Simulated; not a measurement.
**Structure optimisation: cerium, fcc**

These are results of DFT, PBE, plane waves (420 eV) with PAW, scalar-relativistic, not measurements.

k-point mesh 11×11×11, Fermi-Dirac smearing 0.1 eV, no spin polarisation. Cell and atoms relax.

Starting structure:

```yaml
crystal:
  lattice:
    - [0.0, 2.5806, 2.5806]
    - [2.5806, 0.0, 2.5806]
    - [2.5806, 2.5806, 0.0]
  atoms:
    - { symbol: Ce, position: [0.0, 0.0, 0.0] }
hamiltonian:
  xc: pbe
  pseudopotentials:
    kind: paw
    paw:
      Ce: "pseudopotentials/Ce.paw"
basis:
  ecutwfc: 420
  fft_grid_basis: typed
kpoints:
  mp_grid: { grid: [11, 11, 11], shift: [0, 0, 0] }
magnetization:
  spin_polarized: false
scf:
  occupations: { method: fermi_dirac, width: 0.1 }
relax:
  max_steps: 60
  f_tol: 0.01
  cell: {}
```

Q: The pressure at the start is -5.3 GPa. By how much does the volume change?

A: From 34.37 to 26.88 Å³ per atom, -21.8 %. The final cell has a = 4.755 Å.

Q: How much energy does the relaxation gain?

A: 152.5 meV per atom.

Spin polarisation is off here; a magnetic state may lie lower.

With an open f shell the SCF can settle in more than one state.

Semilocal functionals give the collapsed, α-like volume of cerium.

Run time: the PBE relaxation behind this needed 4.2 s of wall time on 4 threads (processor not recorded). The program was a development build.
